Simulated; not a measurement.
**Comparing structures of Li2CuO2**

Computed with an electronic-structure code, DFT PBE, scalar-relativistic, plane waves, PAW. All cells share a 420 eV cutoff and Γ-centred k meshes spaced at most 0.3 Å⁻¹ (0.19 for metals, 2π included).

These are static lattice energies at zero pressure. Larger cells and other orderings weren't all tried, so the list isn't exhaustive. For metals, differences of a few meV/atom aren't resolved. Compounds of this kind are mostly antiferromagnets with correlated d electrons. The runs began with parallel moments and used no Hubbard U, so such a phase can lie too high, and one that is known to be stable (NiO, say) can come out unstable. Against the elements the lowest lies at -1.38 eV/atom.

3 of the 3 relaxed structures, chosen for unlike contacts. Contacts of a pair count up to 1.25 times its shortest distance.

| cell | type or group | contacts | shortest Li–O (Å) | V (Å³/atom) | gap on mesh (eV) | ΔE (meV/atom) |
| --- | --- | --- | --- | --- | --- | --- |
| A | Immm | Li: 6 Li + 5 Cu + 4 O; Cu: 10 Li + 2 Cu + 4 O; O: 4 Li + 2 Cu | 1.96 | 10.06 | 0.00 | 0 |
| B | C2/m | Li: 5 Li + 3 Cu + 4 O; Cu: 6 Li + 6 Cu + 4 O; O: 4 Li + 2 Cu | 1.98 | 9.55 | 0.00 | 36 |
| C | P-3m1 | Li: 3 Li + 3 Cu + 4 O; Cu: 6 Li + 6 Cu + 6 O; O: 4 Li + 3 Cu | 1.92 | 8.85 | 0.00 | 182 |

Task: With H = E + PV at fixed volumes, which structure takes over first under pressure?

Result: Enthalpies over A in meV/atom, with 1 GPa Å³ = 6.24 meV:

| P (GPa) | B | C |
| --- | --- | --- |
| 0 | 36 | 182 |
| 6 | 17 | 137 |
| 18 | -20 | 46 |

B (C2/m) crosses zero first, at 36 / (6.24 × 0.50) = 12 GPa. This holds only while the pressure stays small beside the bulk moduli; compression, and phases that weren't computed, would shift it.

Timing: 10 of the runs behind this needed 3.3 s to 13 min of wall time each (median 45 s), on 1 to 2 threads of various AMD EPYC and Arm Neoverse processors (where recorded). For example: PBE relaxation (2 atoms), 87 s on one thread; PBE cell relaxation (6 runs), 4.4 s to 13 min each on 1 to 2 threads. This isn't a like-for-like benchmark. Some hosts were shared, so the times are rough. The program was a development build.
